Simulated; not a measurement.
EuMn2As2

Computed with an electronic-structure code (plane waves, PAW, 420 eV cutoff): PBE+U (U_eff = 6 eV on Eu 4f), scalar-relativistic, collinear spin, 8×8×4 k-mesh, Gaussian smearing of 0.05 eV; PAW files: the program's generated set soft_2.

```yaml
crystal:
  lattice:
    - [4.20320, 0.00000, 0.00000]
    - [-2.10160, 3.64008, 0.00000]
    - [0.00000, 0.00000, 7.16470]
  atoms:
    - { symbol: Eu, position: [0.00000, 0.00000, 0.99925] }
    - { symbol: Mn, position: [0.33333, 0.66667, 0.61296] }
    - { symbol: Mn, position: [0.66667, 0.33333, 0.38787] }
    - { symbol: As, position: [0.33333, 0.66667, 0.27239] }
    - { symbol: As, position: [0.66667, 0.33333, 0.72753] }
```

The chain of runs began from a cell as deposited in COD, expanded in volume.

Magnetic state: ferrimagnetic, site spin moments Eu 6.89; Mn -3.53, 3.50 μB.

The cell has space group P3m1 (read at 0.01 Å). In it the stress is 0.00, 0.00, 0.03, 0.00, 0.00, 0.00 GPa and the largest force component 0.007 eV/Å. Each change below starts from this cell, without further relaxation. Stress is in GPa, positive in compression, in the order xx, yy, zz, yz, xz, xy; energies are counted from the cell above and are free energies with the smearing's entropy, which match forces and stress in a metal.

Q: What happens when atom 2 (Mn) is moved by 0.05 Å along x?

A: The energy changes by 6.7 meV per cell, and the force on it along the shift is -0.267 eV/Å (−F/u = 5.34 eV/Å²). Stress: 0.05, 0.02, 0.04, -0.01, 0.15, -0.32.
```
atom  Fx (eV/Å)      Fy      Fz
 Eu1      0.007   0.000   0.001
 Mn2     -0.267   0.017  -0.008
 Mn3      0.009  -0.003  -0.004
 As4      0.031   0.000  -0.006
 As5      0.220  -0.015   0.017
```

Q: What stress follows from an engineering strain of 2 % in xz, atoms carried along?

A: 0.03, 0.01, 0.06, -0.01, -0.84, 0.32 GPa; the energy changes by 5.8 meV per cell.
```
atom  Fx (eV/Å)      Fy      Fz
 Eu1     -0.004   0.000   0.001
 Mn2      0.042   0.001   0.000
 Mn3     -0.037  -0.002  -0.001
 As4      0.020   0.000  -0.005
 As5     -0.021   0.000   0.005
```
The change of the stress over the strain gives a clamped-atom stiffness of about 42 GPa for this component.
In a harmonic crystal the energy would rise by V(½Cε² − σ₀ε), with σ₀ the stress of the unstrained cell, = 5.8 meV, which matches.

With a Hubbard U or exact exchange the result depends on the state in which the open shell ends, and a lower one can't be excluded. For elements this heavy, spin–orbit coupling would shift levels and gaps; it isn't included here. Site moments are of spin, integrated over atomic spheres.

Run times: 3 timed runs behind this (inputs of 5 atoms) took 57 s to 1.7 min of wall time each, on 4 threads of Arm Neoverse V2. Launch command: `dft run input.yaml --threads 4 --pin off --max-ram 7168MiB --backend cpu --events-out ev --progress --plain --runs-dir out`. The hosts were shared with other jobs. The program was a development build.
